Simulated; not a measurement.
# ZnSnO3: from supercell energies to defect levels (Si on the Sn site)

Theory: DFT PBE, scalar-relativistic, plane waves, PAW. (420 eV cutoff, 2×2×2 k-mesh, shifted by half a step, Gaussian smearing of 0.01 eV, collinear spin in charge +1, -1 alone)

Host crystal, relaxed:

```xyz
10
Lattice="2.6858 1.5507 4.7594 -2.6858 1.5507 4.7594 0.0000 -3.1013 4.7594" Properties=species:S:1:pos:R:3 pbc="T T T"
Zn    0.0000    0.0000    5.2309
Zn    0.0000    0.0000    9.0472
Sn    0.0000    0.0000    2.1441
Sn    0.0000    0.0000   12.1340
O    -1.0607   -1.5872    5.9768
O     1.9049   -0.1250    5.9768
O    -0.8442    1.7121    5.9768
O     1.0607    1.5872    8.3013
O     0.8442   -1.7121    8.3013
O    -1.9049    0.1250    8.3013
```

The Si on the Sn site was set at (0.150, 0.150, 0.150) of the host cell, in a supercell of 40 sites (476 Å³), relaxed at fixed cell in each charge q. The host's Kohn–Sham gap is 1.32 eV and its static dielectric constant 16.6 (mean). For each charge: the supercell's free energy over the neutral one with q electrons exchanged at the valence band top, F(q) − F(0) + qE_v; the image-charge term; and the term that aligns the potential far from the defect with the host's.

```json
{"q": "+1", "F(q) − F(0) + qE_v (eV)": "0.392", "image charge (eV)": "0.163", "alignment (eV)": "-0.498"}
{"q": "0", "F(q) − F(0) + qE_v (eV)": "0.000", "image charge (eV)": "0.000", "alignment (eV)": "0.000"}
{"q": "-1", "F(q) − F(0) + qE_v (eV)": "2.298", "image charge (eV)": "0.163", "alignment (eV)": "0.303"}
```

Question: Add the terms and find the levels between neighbouring charges, ε(q/q′) = [A(q′) − A(q)]/(q − q′), with and without the two corrections.

Answer: A(q): 0.057 eV for +1, 0.000 eV for 0, 2.764 eV for -1.
```
 level corrected (eV over E_v) uncorrected (eV)
(+1/0)                    -0.06             -0.39
(0/-1)                     2.76              2.30
```

As a check, a point charge in a simple cubic cell of this volume has q²αe²/(2εL) = 0.158 q² eV (e² = 14.40 eV Å, α = 2.837, L = 7.81 Å); the shape of the real cell and the anisotropy of ε can change it somewhat. The term grows as q², so it pushes donor levels down and acceptor levels up. The program doubts the alignment for q = +1, -1, so levels beside it are uncertain by about that term.

Question: Which of these charges is lowest with the Fermi level at the valence band top, at mid-gap and at the conduction band bottom?

Answer: The line A(q) + qE_F that lies lowest gives the charge: 0 at E_F = 0.00 eV, 0 at E_F = 0.66 eV, 0 at E_F = 1.32 eV. (+1/0) and (0/-1) fall outside this Kohn–Sham gap, so the change of charge isn't reached within it; the real gap is usually wider and may hold a localised level, while a level that comes from a carrier in the host's bands only marks the band edge and moves with it. In charge -1 the cell has partly filled levels, from a carrier spread over the host's bands, a defect level that the small cell broadens into a band, or a degenerate defect level that the symmetric start can't split, so the levels beside it are doubtful. In charge +1 the extra carrier may sit in the host's bands, sampled away from their edge; a term of -0.06 eV would put the level beside it at that edge (it also undoes corrections that don't apply to a spread carrier) and isn't included above. In charge -1 the extra carrier may sit in the host's bands, sampled away from their edge; a term of -1.44 eV would put the level beside it at that edge (it also undoes corrections that don't apply to a spread carrier) and isn't included above. Charges beyond those computed could lie lower near the band edges.

Question: The neutral defect forms at -2.48 eV with atoms taken from and returned to the elements. What are the formation energies at those three Fermi levels, and what share of sites would hold the defect at 1200 K with E_F at mid-gap, if the host still stood at that temperature?

Answer: E_f = E_f(0) + A(q) + qE_F = -2.48, -2.48, -2.48 eV. With E_f this low the dilute formula fails: it would go in as a solid solution, not as isolated defects, or these chemical potentials lie outside the host's range of stability. Both elements stand at their elemental potentials, a limit that the host or competing compounds often put out of reach. The small cell and the narrow Kohn–Sham gap leave errors of tenths of an eV or more.

Time and hardware: 8 of the runs behind this (inputs of 2 to 40 atoms) took 1.4 s to 3.7 min of wall time each (median 25 s), on 1 to 4 threads of Arm Neoverse V1 or Intel Xeon Platinum 8488C (Sapphire Rapids), where recorded. Of these: PBE single point, 3.1 s on 4 threads; PBE relaxation (3 runs), 1.8 to 3.7 min each on 4 threads. Launch command of the longest: `dft run input.yaml --threads 4 --pin off --max-ram 10240MiB --backend cpu --events-out ev --progress --plain --runs-dir out`. This isn't a like-for-like benchmark. Some machines were shared with other jobs. The program was a development build.
